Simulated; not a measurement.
Crystal: AlP.

```
P Al
1.0
     0.00000    2.72550    2.72550
     2.72550    0.00000    2.72550
     2.72550    2.72550    0.00000
P Al
1 1
Direct
  0.75000 0.75000 0.75000
  0.00000 0.00000 0.00000
```

Program: an electronic-structure code. Alike in all runs: cell as given.

**Question.** Order these runs on this cell by their pressure, lowest first.
A. level LDA; potentials or basis built-in PAW; spin off; k mesh 8 × 8 × 8; cutoff (eV) 420; smearing methfessel-paxton 0.005 eV; other keys scf.mixing.preconditioner = ldos; …; mesh quality not flagged
B. level exchange-only PBE+D3(BJ)-ATM; potentials or basis PseudoDojo standard (PBE files); spin off; k mesh 8 × 8 × 8; cutoff (eV) 800; smearing fixed; points for each segment of the path 14; other keys hamiltonian.dispersion = d3bjatm; basis.ecutwfc = 800 eV; …; mesh quality not flagged
C. level HSE03; potentials or basis PseudoDojo stringent (PBE files); spin collinear, random start; k mesh 4 × 4 × 4; cutoff (eV) 599; smearing fermi-dirac 0.05 eV; points for each segment of the path 4; other keys scf.initial_density.chi_scale = 0; scf.eigensolver.kind = davidson; …; mesh quality coarse
D. level HISS; potentials or basis PseudoDojo stringent (PBE files); spin off; k mesh 5 × 5 × 5; cutoff (eV) 599; smearing fermi-dirac 0.05 eV; mesh quality not flagged

**Answer.** A (-0.8 GPa), D (0.7 GPa), C (2.3 GPa), B (8.3 GPa).

Caveats: some runs use coarse meshes; the potentials were made for another functional, which shifts forces and pressure (some runs); the thresholds are loose for stress (some runs); the PAW data sets come from PBE, with cores solved anew for the run's functional, which leaves a small shift of forces and pressure (some runs); the dispersion damping was fitted for another functional or another form of the correction (some runs); the starting moments weren't kept (some runs).

Run times: 4 timed runs behind this (inputs of 2 atoms) needed 2.4 s to 2.6 min of wall time each, on one thread of Arm Neoverse V1. For example: LDA single point, 2.4 s; HSE03 band structure, 2.6 min. Launch command: `dft run input.yaml --threads 1 --pin off --max-ram 2560MiB --backend cpu --events-out ev --progress --plain --runs-dir out`. The times give a sense of scale, and aren't a controlled comparison. The hosts were shared, so the times are rough. The program was a development build.
